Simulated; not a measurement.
## Li interstitial in Te₂Mo

These are results of an electronic-structure code, DFT PBE+D3(BJ), scalar-relativistic, plane waves, PAW, not measurements. (420 eV cutoff, 3×3×2 k-mesh, shifted by half a step, Gaussian smearing of 0.01 eV, collinear spin in charge 0 alone)

Host crystal, relaxed:

```
Te Mo
1.0
     3.49697    0.00000    0.00000
    -1.74849    3.02847    0.00000
     0.00000    0.00000   13.70217
Te Mo
4 2
Direct
  0.33333 0.66667 0.11737
  0.66667 0.33333 0.61742
  0.66667 0.33333 0.88263
  0.33333 0.66667 0.38258
  0.33333 0.66667 0.75002
  0.66667 0.33333 0.24998
```

Supercell of 24 atoms, rows in host cell vectors: 2 2 0; 0 -2 0; 0 0 -1. Atoms relax at the host's cell from a start displaced at random by 0.06 Å near the defect, so other minima may exist. The cell is small, so energies carry finite-size errors of tenths of an eV. The host's Kohn–Sham gap is 0.60 eV. Atoms are taken from and returned to the elements' standard states. Charged cells are corrected for image charges with the computed static dielectric tensor (mean 19.4) and aligned with the host's potential at far atoms (alignment terms reach 0.08 eV; the program doubts the alignment in some charges, where it is up to 0.08 eV). No band-filling term is added, and the Fermi level counts from the host's valence band top.

Spin-orbit coupling is left out, which matters for the bands and energies of heavy elements. Starting moments were lost in some runs.

Defect: Li interstitial set at (0.000, 0.000, 0.500) of the host cell. Before relaxation its nearest neighbours are 6 Te at 2.58 Å.

| charge | E_f at the valence band top (eV) | over the neutral state (eV) | moment (μB) | largest move (Å) | atoms near the site |
| --- | --- | --- | --- | --- | --- |
| +1 | -0.87 | -0.78 | 0.00 | 0.10 | 6 Te at 2.66 Å |
| 0 | -0.09 | 0.00 | 0.08 | 0.12 | 6 Te at 2.66 Å |

Among the charges computed the stable one is +1 at the valence band top and stays so across the gap. In charge 0 the extra carrier would gain by moving to a band edge of the host, so it isn't bound in the gap. In charge 0 the cell has partly filled bands: a level of the defect may be part filled, the carrier may sit in the host's bands, or levels may cross between the k points, so transitions that involve it are doubtful. Other sites of the defect weren't tried. Fractional moments come from partly filled bands of the small cell.

Cost: 3 runs of about 45 core-minutes in all, on Intel Xeon 6975P-C (Granite Rapids) (shared hosts).